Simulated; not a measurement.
# TiO2: a relaxation

Aim: relax the cell and atoms of TiO2.

Method: DFT PBE+U, scalar-relativistic, plane waves, PAW.

**1. Starting point**

It takes space group P4_2/mnm (No. 136, tetragonal). The conventional cell has a = 4.594 Å, b = 4.594 Å, c = 2.959 Å, α = 90.00°, β = 90.00°, γ = 90.00°. Ti (site symmetry mmm) is surrounded by 6 O at 1.94 to 1.99 Å. Around O (site symmetry m2m) lie 3 Ti at 1.94 to 1.99 Å.

As a file:

```
CELL_PARAMETERS angstrom
4.59400 0.00000 0.00000
0.00000 4.59400 0.00000
0.00000 0.00000 2.95900
ATOMIC_POSITIONS crystal
Ti 0.00000 0.00000 0.00000
Ti 0.50000 0.50000 0.50000
O 0.30600 0.30600 0.00000
O 0.19400 0.80600 0.50000
O 0.69400 0.69400 0.00000
O 0.80600 0.19400 0.50000
```

The structure comes from the Crystallography Open Database.

(A quick probe on a coarse mesh, which set the mesh and smearing, is not shown.)

**3. Rough relaxation on the coarse mesh**

The input, input.yaml:

```yaml
crystal:
  lattice:
    - [4.594, 0.0, 0.0]
    - [0.0, 4.594, 0.0]
    - [0.0, 0.0, 2.959]
  atoms:
    - { symbol: Ti, position: [0.0, 0.0, 0.0] }
    - { symbol: Ti, position: [0.5, 0.5, 0.5] }
    - { symbol: O, position: [0.306, 0.306, 0.0] }
    - { symbol: O, position: [0.194, 0.806, 0.5] }
    - { symbol: O, position: [0.694, 0.694, 0.0] }
    - { symbol: O, position: [0.806, 0.194, 0.5] }
basis:
  ecutwfc: 420
kpoints:
  mp_grid: { grid: [4, 4, 6] }
hamiltonian:
  xc: pbe
  hubbard: { sites: [{ species: Ti, l: d, u_eff: 4.0 }] }
scf:
  occupations: { method: gaussian, width: 0.1 }
output:
  forces: true
  stress: true
  eigenvalues: true
relax:
  adjacent_minimum: "off"
  f_tol: 0.05
  max_steps: 80
  cell: { stress_tol: 0.5 }
```

Launch:

```sh
$ dft run input.yaml --threads 2 --pin off --max-ram 5120MiB --backend cpu --events-out ev --progress --plain --runs-dir out
```

The session goes on with these runs: relaxing cell and atoms.

**Question.** What will these runs give? Wanted: relaxed cell; volume; gap on the mesh.

As calculated:

| quantity | value |
| --- | --- |
| relaxed cell | a = 4.640 Å, b = 4.640 Å, c = 3.006 Å, α = 90.00°, β = 90.00°, γ = 90.00° |
| space group (0.01 Å) | P4_2/mnm (No. 136) |
| volume | 10.79 Å³/atom |
| gap on the mesh | 2.26 eV |

The relaxed volume is 3.7 % larger than at the start. Measured lattice constant a of TiO2: 4.592 Å (300 K; powder; quoted in “Phonon quarticity induced by changes in phonon-tracked hybridization during lattice expansion and its stabilization of rutile TiO2”, 2015, arxiv:1502.04667). This calculation gives 4.640 Å (+1.1 %). 3 values of this kind are on record in papers (4.592 to 4.594 Å); this one was drawn at random among those near their median. A measured lattice constant c of TiO2 is 2.958 Å (300 K; powder; quoted in “Phonon quarticity induced by changes in phonon-tracked hybridization during lattice expansion and its stabilization of rutile TiO2”, 2015, arxiv:1502.04667); the calculated 3.006 Å misses it by +1.6 %. 2 values of this kind are on record in papers (2.958 to 2.959 Å); this one was drawn at random among those near their median. That is the cell relaxed with PBE+U, without thermal expansion or zero-point motion.

**Sources of the measured values.**

“Phonon quarticity induced by changes in phonon-tracked hybridization during lattice expansion and its stabilization of rutile TiO2”, 2015, arxiv:1502.04667 quotes, for a powder of TiO2 at 300 K: lattice constant a 4.592 Å; lattice constant c 2.958 Å.

Wall times with 6 atoms in the input: PBE+U single point, 5 s; PBE+U cell relaxation (2 runs), 9.5 to 15 s each. They ran on 2 threads of Arm Neoverse V2. The times give a sense of scale, and aren't a controlled comparison. The hosts were shared, and the program was a development build.
